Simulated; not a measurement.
GaP:

```
Ga P
1.0
     3.84172    0.00000    0.00000
    -1.92086    3.32703    0.00000
     0.00000    0.00000    6.33293
Ga P
2 2
Cartesian
  0.0000 2.2180 0.0003
  1.9209 1.1090 3.1668
  0.0000 2.2180 2.3682
  1.9209 1.1090 5.5346
```

Measurements of this composition are mostly on another form, of space group No. 216.

Program: an electronic-structure code. Alike in all runs: task band structure; potentials or basis built-in PAW; cell as given; cutoff (eV) 420; smearing fermi-dirac 0.05 eV.

Order these runs on this cell by their pressure, lowest first.
A. level LDA; spin SOC, no magnetisation; k mesh 6 × 6 × 3
B. level PBEsol; spin off; k mesh 8 × 8 × 4
C. level RPBE; spin off; k mesh 8 × 8 × 4

A (-2.8 GPa), B (-0.6 GPa), C (4.6 GPa).

Caveats: the PAW data sets come from PBE, with cores solved anew for the run's functional, which leaves a small shift of forces and pressure.

Runs at the PBE level aren't shown here.

Timing: 3 timed runs behind this (inputs of 4 atoms) took 11 to 60 s of wall time each, on 2 threads of Intel Xeon at 2.7 GHz. The hosts were shared with other jobs. The program was a development build.
